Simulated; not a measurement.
Structures of MgSe: which is lowest?

Plane-wave DFT with scalar-relativistic PAW potentials, cutoff 420 eV, Γ-centred meshes chosen by cell and gap, Gaussian smearing with energies taken to zero width. Every cell was relaxed (cell and atoms) in a run of its own, within the symmetry of its start. Functional: LDA.

Relaxed structures (starts from databases or built by putting these elements on another compound's sites):
A. Fm-3m, 2 atoms in the computed cell, a = 5.392 Å; sites (symmetry × multiplicity) Mg m-3m × 4, Se m-3m × 4; start: database
B. F-43m, 2 atoms in the computed cell, a = 5.871 Å; sites (symmetry × multiplicity) Mg -43m × 4, Se -43m × 4; start: database

Q: Rank them by energy. Could pressure change the order?

A:
| structure | group | E − E(lowest) (meV/atom) | V (Å³/atom) | gap on mesh (eV) |
| --- | --- | --- | --- | --- |
| A | Fm-3m | 0.0 | 19.60 | 1.72 |
| B | F-43m | 55 | 25.30 | 2.55 |

A is lowest, 55 meV/atom under B. The lowest is also the densest of these, so pressure wouldn't bring one of the others in at first order. Other structures may lie lower than all of these, and vibrations aren't counted.

Timing: of two timed runs behind this (LDA cell relaxation; inputs of 2 atoms), the shorter needed 8.4 s of wall time and the longer 11 s, on one thread of Arm Neoverse V1 (where recorded). Some hosts were shared with other jobs. The program was a development build.
